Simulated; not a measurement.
The cell comes from COD entry 2311073, which wasn't checked; take it as a given geometry.

Below is the log of a run of the program.

```
Ta: projections on atomic orbitals take those of the free atom 1s2 2s2 2p6 3s2 3p6 3d10 4s2 4p6 4d10 4f14 5s2 5p6 5d3 6s2, of charge +0.00 (hamiltonian.pseudopotentials.projection_atoms)
F: projections on atomic orbitals take those of the free atom 1s2 2s2 2p5, of charge +0.00 (hamiltonian.pseudopotentials.projection_atoms)
LAPW: plane waves up to 11.507 Å⁻¹, error target 1.0e-3 eV per atom; small_component_spin mean_spin; F in spheres of 0.840 Å, 9 of its electrons in bands, Dirac shells []; Ta in spheres of 1.111 Å, 45 of its electrons in bands, Dirac shells []
Engine: dft
Pseudopotentials: kind: all_electron
Pseudopotential: Ta, LAPW, valence charge 45, Koelling and Harmon's equation, gaussian nucleus
Pseudopotential: F, LAPW, valence charge 9, Koelling and Harmon's equation, gaussian nucleus
Functional definition: SPW92
  exchange = slater_x
  correlation = pw_c
Crystal: 4 atoms, lattice volume = 59.374 Å³
Basis set: ecut = 504.47170163542177 eV, 1551 PW (Γ), exchange–correlation at level 2
Bands: 44, of which v1, the nominal top of the filled ones, is band 36 counted from 1 (35 counted from 0)
Symmetry: 48 space group operations
Space group: Pm-3m (ITA 221), of the structure as read, at distance tolerance 3.9e-5 Å
k-points: 20 of 343
Non-local potential: Ta, projectors of the file, none
Non-local potential: F, projectors of the file, none
Initial density: superposition of atomic densities (chi_scale 0.1, normalization cell, long waves kept (reshape's long-wave potential 0.01 eV rms))
Initial wavefunctions: plane waves of lowest kinetic energy (no species holds an atomic orbital)
Functional: x = slater, c = lda
iter 1 solved again at ethr=2.94e-3 eV; its pass at ethr=1.00e-1 eV (dr2=2.11e0 eV) is discarded
SCF iter   1: F=—  HF=-432434.554932 eV  |F-HF|=—  |Δ(HF+E_count)|=         —  Δρ=6.16e-2  dr2=2.11e0  ethr=2.94e-3  ⟨swp⟩=2.0  Hψ=5605  notcnv=0
preconditioner: auto → LDOS  [metal: Δε(μ)=0.029 eV  Ē_g=23.936 eV  σ=0.030 eV  W_gap=0.23  n_scr=26 (ndim 8)  ℏωp=32.7 eV  f_vac=0.334  D(μ)=5.57/eV (n_scr^D=80)  β→1.0]
iter 2 solved again at ethr=2.47e-4 eV; its pass at ethr=2.94e-3 eV (dr2=1.78e-1 eV) is discarded
SCF iter   2: F=—  HF=-432433.412147 eV  |F-HF|=—  |Δ(HF+E_count)|=    1.14e0  Δρ=2.55e-2  dr2=1.78e-1  ethr=2.47e-4  ⟨swp⟩=2.0  Hψ=4770  notcnv=0
SCF iter   3: F=—  HF=-432433.265121 eV  |F-HF|=—  |Δ(HF+E_count)|=   1.47e-1  Δρ=1.16e-2  dr2=8.75e-2  ethr=2.47e-4  ⟨swp⟩=3.0  Hψ=2907  notcnv=0
SCF iter   4: F=—  HF=-432433.264759 eV  |F-HF|=—  |Δ(HF+E_count)|=         —  Δρ=5.68e-3  dr2=2.45e-2  ethr=1.21e-4  ⟨swp⟩=2.0  Hψ=2640  notcnv=0
the basis was enlarged: its passes take 267.4 KiB over the memory plan, 1 of 1 planned eigensolver slots
SCF iter   5: F=—  HF=-432433.234469 eV  |F-HF|=—  |Δ(HF+E_count)|=   3.03e-2  Δρ=4.03e-3  dr2=1.34e-2  ethr=3.40e-5  ⟨swp⟩=2.0  Hψ=2600  notcnv=0
SCF iter   6: F=—  HF=-432433.229720 eV  |F-HF|=—  |Δ(HF+E_count)|=   4.75e-3  Δρ=1.03e-3  dr2=9.88e-4  ethr=1.87e-5  ⟨swp⟩=2.7  Hψ=2632  notcnv=0
SCF iter   7: F=—  HF=-432433.229548 eV  |F-HF|=—  |Δ(HF+E_count)|=   1.72e-4  Δρ=1.97e-4  dr2=5.89e-5  ethr=1.37e-6  ⟨swp⟩=2.7  Hψ=2609  notcnv=0
SCF iter   8: F=—  HF=-432433.229541 eV  |F-HF|=—  |Δ(HF+E_count)|=   7.31e-6  Δρ=6.10e-5  dr2=5.86e-6  ethr=8.18e-8  ⟨swp⟩=2.7  Hψ=2528  notcnv=0
SCF iter   9: F=-432433.229541 eV  HF=-432433.229541 eV  |F-HF|=9.49e-9  |Δ(HF+E_count)|=   3.47e-7  Δρ=6.50e-6  dr2=6.01e-8  ethr=8.15e-9  ⟨swp⟩=3.0  Hψ=2537  notcnv=0
SCF 1 converged in 9 iterations: F = -432433.229541 eV  dr2 = 6.01e-8
NSCF: frozen V_eff on 99 k-points
SCF converged after 9 iterations
Free energy (F): -432433.229541 eV
Harris-Foulkes:  -432433.229541 eV  (|F-HF|=9.49e-9)
Internal energy: -432433.213653 eV  (E = F + TS)
E sigma→0 (E₀):  -432433.221597 eV
Entropy (-TS):   -0.015888 eV (-3.972 meV/atom)
Fermi energy:    11.537889 eV
--- Per-component energies (eV) ---
  E_band       = -9753.240398
  E_kinetic    = 481640.883493
  E_xc         = -9178.084094
  E_electrostatic = -904896.013052  (all electrons and nuclei)
  E_smearing   = -0.015888  (= −TS)
  E_closure    = 0.000000  (closes the sum)
  E_atoms      = -432406.048036  (free atoms, spherical and without spin; not in F)
  Σ components = -432433.229541   (vs F -432433.229541, Δ=0.00e0)
  Basis errors (estimates in eV, not in F): energy 4.8e-4 per atom: plane waves 4.3e-4 (2.7e-4 summed), levels above the bands 2.2e-123, relativity 1.4e-8, radial functions 4.2e-5, core shells 1.9e-10; eigenvalues (radial functions only) 3.0e-6; not estimated: angular momenta, meshes, grids; target (lapw.basis_error) 1.0e-3; muffin-tin radii F 0.840 Å, Ta 1.111 Å
--- Forces (eV/Å), atoms counted from 1 ---
  atom   1  Ta    -0.00000000     0.00000000     0.00000000
  atom   2  F     -0.00000000    -0.00000000    -0.00000000
  atom   3  F      0.00000000    -0.00000000     0.00000000
  atom   4  F      0.00000000    -0.00000000    -0.00000000
  max |Σ_I F_I| component: 1.80e-29 eV/Å
--- Stress (GPa, compression-positive) ---
       15.523219       0.000000       0.000000
        0.000000      15.523219       0.000000
        0.000000       0.000000      15.523219
  P = ⅓ Tr σ = 15.5232 GPa (155.232 kbar)
--- Band table (eV; the first three rows and the last of 20) ---
  k-point 0: bands = ["-643.6387", "-643.6387", "-643.6387", "-523.8696", "-384.8553", "-384.8553", "-384.8553", "-206.9766", "-206.9766", "-206.9189", "-206.9189", "-206.9189", "-58.5913", "-25.4409", "-25.4409", "-25.4409", "-17.0396", "-16.7111", "-16.7111", "-10.3552", "-10.3552", "-10.3552", "-10.2744", "-10.2744", "-10.2744", "-10.2122", "1.4797", "1.4797", "1.4797", "2.4355", "2.4355", "2.4355", "2.4882", "2.4882", "2.4882", "10.2776", "10.2776", "10.2776", "10.9004", "14.1356", "14.1356", "19.9085", "19.9085", "20.3276"]
  k-point 1: bands = ["-643.6387", "-643.6387", "-643.6387", "-523.8696", "-384.8553", "-384.8553", "-384.8553", "-206.9766", "-206.9766", "-206.9189", "-206.9189", "-206.9189", "-58.5910", "-25.5126", "-25.4398", "-25.4398", "-16.9810", "-16.7098", "-16.5529", "-10.3546", "-10.3546", "-10.3402", "-10.2745", "-10.2735", "-10.2735", "-10.2123", "1.0941", "1.4877", "1.4877", "2.1754", "2.3121", "2.3121", "2.4079", "2.4748", "2.4748", "10.2941", "10.5846", "10.5846", "11.2086", "14.1607", "14.6694", "18.5261", "20.0797", "20.3418"]
  k-point 2: bands = ["-643.6387", "-643.6387", "-643.6387", "-523.8696", "-384.8553", "-384.8553", "-384.8553", "-206.9766", "-206.9766", "-206.9189", "-206.9189", "-206.9189", "-58.5903", "-25.6657", "-25.4372", "-25.4372", "-16.9363", "-16.7067", "-16.0997", "-10.3534", "-10.3534", "-10.2988", "-10.2748", "-10.2714", "-10.2714", "-10.2124", "-0.0268", "1.5150", "1.5150", "1.8765", "2.0180", "2.0180", "2.3467", "2.4763", "2.4763", "10.3316", "11.2748", "11.2748", "11.9962", "14.2145", "15.2397", "17.4706", "20.5003", "20.9015"]
  k-point 19: bands = ["-643.6387", "-643.6387", "-643.6387", "-523.8696", "-384.8553", "-384.8553", "-384.8553", "-206.9766", "-206.9766", "-206.9189", "-206.9189", "-206.9189", "-58.5868", "-25.7689", "-25.7685", "-25.7685", "-15.7003", "-15.6825", "-15.6825", "-10.2654", "-10.2654", "-10.2653", "-10.2475", "-10.2468", "-10.2468", "-10.2132", "-0.9287", "-0.9287", "-0.8925", "0.3298", "0.3501", "0.3501", "3.0438", "3.0438", "3.0617", "13.1536", "13.2046", "13.2046", "15.1138", "17.7454", "18.4208", "18.4208", "18.9468", "18.9468"]
--- Löwdin populations: 4 sites ---
  site symbol       q [e]
     0     Ta     71.8751
     1      F      9.3394
     2      F      9.3394
     3      F      9.3394
  spilling = 0.001066 (of n_electrons = 100.000000)
```

The cell and starting positions:

```
CELL_PARAMETERS angstrom
3.90120 0.00000 0.00000
0.00000 3.90120 0.00000
0.00000 0.00000 3.90120
ATOMIC_POSITIONS crystal
Ta 0.00000 0.00000 0.00000
F 0.50000 0.00000 0.00000
F 0.00000 0.50000 0.00000
F 0.00000 0.00000 0.50000
```

Parts of the input that the log doesn't repeat:

```yaml
  band_path:
    path:
      - [0.0, 0.0, 0.0]
      - [0.0, 0.5, 0.0]
      - [0.5, 0.5, 0.0]
      - [0.0, 0.0, 0.0]
      - [0.5, 0.5, 0.5]
      - [0.0, 0.5, 0.0]
      - [0.5, 0.5, 0.5]
      - [0.5, 0.5, 0.0]
    npoints: 14
output:
  forces: true
  stress: true
  eigenvalues: true
  populations: true
  dos: { projected: true, de: 0.2, e_range: [-14, 8] }
```

(1) Write the input that produced this log.

Results:

(1) 
```yaml
crystal:
  lattice:
    - [3.9012, 0.0, 0.0]
    - [0.0, 3.9012, 0.0]
    - [0.0, 0.0, 3.9012]
  atoms:
    - { symbol: Ta, position: [0.0, 0.0, 0.0] }
    - { symbol: F, position: [0.5, 0.0, 0.0] }
    - { symbol: F, position: [0.0, 0.5, 0.0] }
    - { symbol: F, position: [0.0, 0.0, 0.5] }
kpoints:
  mp_grid: { grid: [7, 7, 7] }
  band_path:
    path:
      - [0.0, 0.0, 0.0]
      - [0.0, 0.5, 0.0]
      - [0.5, 0.5, 0.0]
      - [0.0, 0.0, 0.0]
      - [0.5, 0.5, 0.5]
      - [0.0, 0.5, 0.0]
      - [0.5, 0.5, 0.5]
      - [0.5, 0.5, 0.0]
    npoints: 14
scf:
  occupations: { method: fermi_dirac, width: 0.03 }
hamiltonian:
  xc: lda
  pseudopotentials: { kind: all_electron, lapw: { basis_error: 0.001 } }
output:
  forces: true
  stress: true
  eigenvalues: true
  populations: true
  dos: { projected: true, de: 0.2, e_range: [-14, 8] }
```
This is the input that was run; digits and keys that the log doesn't show could differ in an equivalent one.

Run time: the run behind this (4 atoms in its input) needed 25 s of wall time on one thread of AMD EPYC 9R45 (Zen 5), with a peak memory of 0.53 GiB. Launch command: `dft run input.yaml --threads 1 --pin off --max-ram 4096MiB --backend cpu --events-out ev --progress --plain --runs-dir out`. The host was shared with other jobs. The program was a development build.
